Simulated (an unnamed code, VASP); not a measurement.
# Two plane-wave programs on GaAs

```
As Ga
1.0
     3.99359    0.00000    0.00000
    -1.99680    3.45855    0.00000
     0.00000    0.00000    6.58611
As Ga
2 2
Cartesian
  1.9968 1.1529 5.7564
  0.0000 2.3057 2.4633
  1.9968 1.1529 3.2929
  0.0000 2.3057 6.5860
```

Measurements of this composition are mostly on another form, of space group No. 216.

Alike in both runs: task band structure; functional BLYP; k mesh 8 × 8 × 4; occupations fermi-dirac, width 0.05 eV; no spin polarisation.

```csv
,VASP,unnamed code
version,VASP 6.6.1,unnamed code
potentials or method,"VASP PAW PBE potentials, release 64 (As, Ga_d)",unnamed-code PAW
plane-wave cutoff (eV),520,420
valence electrons in the cell,36,56
```

The unnamed code gave:

* gap on the k mesh at the Fermi level (eV): 0.31
* least direct gap on the mesh (eV): 0.31
* gap along the band path (eV): 0.31
* pressure (GPa): 6.3
* rms of the force components (eV/Å): 0.013

Question: What did VASP give for the same quantities?

Answer: gap on the k mesh at the Fermi level (eV): 0.35; least direct gap on the mesh (eV): 0.35; gap along the band path (eV): 0.35; pressure (GPa): 6.6; rms of the force components (eV/Å): 0.014.

Atom by atom the forces differ by 0.001 eV/Å (rms over components). The two sets of potentials don't hold the same shells in valence.

Caveats: the PAW data sets were made with another functional, which shifts forces and pressure a little (VASP); the PAW data sets come from PBE, with cores solved anew for the run's functional, which leaves a small shift of forces and pressure (unnamed code). Expect the measured gap to be larger: semilocal functionals such as BLYP lack the derivative discontinuity.

Time and hardware:

|  | VASP | unnamed code |
| --- | --- | --- |
| wall time | not given | 15 s |
| run on | 1 core | 2 threads |
| processor | Intel Xeon Platinum 8559C (Emerald Rapids) | AMD EPYC 7R43 (Zen 3) |
| launch command | `mpirun -np 1 vasp_std > vasp.out` | `dft run input.yaml --threads 2 --pin off --max-ram 5120MiB --backend cpu --events-out ev --progress --plain --runs-dir out` |

Each time is that of a single run on a host shared with other jobs, which can slow it. A time includes anything else that the run computed. The unnamed code was a development build. These times show the scale of the cost.
